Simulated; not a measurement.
**CsGeBr3 (Pm-3m) under strain**

A 5-atom cell of CsGeBr3 (Pm-3m) from a materials database, relaxed with r2SCAN in a plane-wave code. It is cubic, Pm-3m (No. 221); a = 5.557 Å in the conventional setting, 34.32 Å³ an atom. Cs is surrounded by 12 Br at 3.93 Å; Ge is surrounded by 6 Br at 2.78 Å; Br is surrounded by 2 Ge at 2.78 Å and 4 Cs at 3.93 Å.

The axes x, y and z are those of this cell:
```
Cs Ge Br
1.0
     5.55693    0.00000    0.00000
     0.00000    5.55693    0.00000
     0.00000    0.00000    5.55693
Cs Ge Br
1 1 3
Direct
  0.00000 0.00000 0.00000
  0.50000 0.50000 0.50000
  0.50000 0.50000 0.00000
  0.50000 0.00000 0.50000
  0.00000 0.50000 0.50000
```

Unstrained: The PBE gap is direct at R: 0.630 eV. r2SCAN gives a direct gap of 0.749 eV at R. The HSE06 gap is direct at R: 1.098 eV. Meshes: PBE 6×6×6, r2SCAN 6×6×6, HSE06 4×4×4. Strains are changes of length per length. After each strain the atoms were relaxed again with r2SCAN within the symmetry that the strain leaves, so tilts or polar shifts that break it weren't tested; points keep the names that they have in the unstrained zone. Spin-unpolarised throughout; all numbers are computed.

Changes of the least gap in eV (an overlap counts as a negative gap):
```
                                                       strain  volume change (%)  space group     PBE  r2SCAN   HSE06  energy rise, r2SCAN (meV/atom)
epitaxial +2.87 % in the xy plane, free normal strain -1.06 %               +4.7       P4/mmm  +0.102  +0.111  +0.127                            11.4
                                     uniaxial -3.39 % along x               -3.4       P4/mmm  -0.270  -0.288  -0.298                             6.2
                                     uniaxial +0.38 % along y               +0.4       P4/mmm  +0.001  +0.000  +0.002                             0.2
```

Epitaxial +2.87 % in the xy plane, free normal strain -1.06 %. HSE06: the gap goes from 1.098 to 1.225 eV (+0.127 eV). Stress change with r2SCAN, compression positive: xx -1.45, yy -1.45, zz -0.02 GPa.

Uniaxial -3.39 % along x, other directions held. HSE06: the gap goes from 1.098 to 0.800 eV (-0.298 eV). Stress change with r2SCAN, compression positive: xx +2.21, yy +0.41, zz +0.41 GPa.

Uniaxial +0.38 % along y, other directions held. HSE06: the gap goes from 1.098 to 1.100 eV (+0.002 eV). Stress change with r2SCAN, compression positive: xx -0.04, yy -0.20, zz -0.04 GPa.

The runs are scalar-relativistic, without spin-orbit coupling.

The meshes of the hybrids are coarse, so their gaps aren't converged to the digits shown.

Wall time of the runs with 5 atoms in the input: PBE single point (4 runs), 0.66 to 1.1 s each; r2SCAN single point (4 runs), 1.8 to 3 s each; HSE06 single point (4 runs), 25 to 35 s each. They ran on 4 threads of AMD EPYC 9R45 (Zen 5). Launch command: `dft run input.yaml --threads 4 --pin off --max-ram 4608MiB --backend cpu --events-out ev --progress --plain --runs-dir out`. Each time covers all that its run computed. The hosts were shared with other jobs. The program was a development build.
